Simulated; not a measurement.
## VRu (Pm-3m)

The calculation used DFT PBE, scalar-relativistic, plane waves, PAW.

Settings: cutoff 420 eV, Γ-centred mesh 14×14×14 on the computed 2-atom cell, Gaussian smearing of 0.10 eV; collinear spin from starting moments 0.64 0 μB.

The structure is relaxed at this level of theory with its symmetry kept. Whether it is the stable form of this composition wasn't checked.

Space group Pm-3m (No. 221). a = 3.008 Å, b = 3.008 Å, c = 3.008 Å, α = 90.00°, β = 90.00°, γ = 90.00°
```tsv
atom	site	symmetry	x	y	z
V	1b	m-3m	0.5000	0.5000	0.5000
Ru	1a	m-3m	0.0000	0.0000	0.0000
```

(1) Formation energy from the elements' standard states (uncorrected)?

(2) Density of states at the Fermi level?

(3) Löwdin character within 0.5 eV of the Fermi level?

(4) Bader charges (e)?

(5) Total moment?

(6) Site moments (μB; atoms counted from 1 over the whole cell)?

Only this magnetic start was tried.

Answers

(1) -0.226 eV/atom.

(2) 2.75 states/eV per cell.

(3) V 3d 66 %, Ru 4d 31 %.

(4) V (1 in the cell) 1.02, Ru (1 in the cell) -1.02.

(5) 0.59 μB per cell.

(6) V (atom 1) 0.58, Ru (atom 2) -0.05.

Run times: 3 timed runs behind this needed 4.7 to 26 s of wall time each, on 1 to 4 threads (processor not recorded). The program was a development build.
